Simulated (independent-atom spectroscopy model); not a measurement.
Calculated for a thin film: kinematic factor at the mean atomic weight, Rutherford cross section in the laboratory frame with L'Ecuyer screening, area = atoms × cross section. Energy loss, isotope splitting and nuclear resonances are left out, resolution is ideal, and atoms about as light as the ion give no peak. Conditions: 0.3 MeV ¹H ions, scattering angle 120°.

Q: Which composition gives this spectrum?

```
energy (keV)  relative intensity
       284.9                19.7
       293.0               100.0
       295.0                64.5
```

In this model the signal per atom, relative to the largest, is 0.153 for the peak at 284.9, 0.517 for the peak at 293.0, 1.00 for the peak at 295.0.

A. TaNiTe₂
B. TaNiTe₅
C. TaNi₂Te₂
D. TaNi₂Te₃

A: D. Assignments: 284.9 Ni, 293.0 Te, 295.0 Ta. Intensity over signal per atom gives Ni 19.7/0.153 ≈ 130, Te 100.0/0.517 ≈ 190, Ta 64.5/1.00 ≈ 64, in the ratio 2 : 3 : 1.
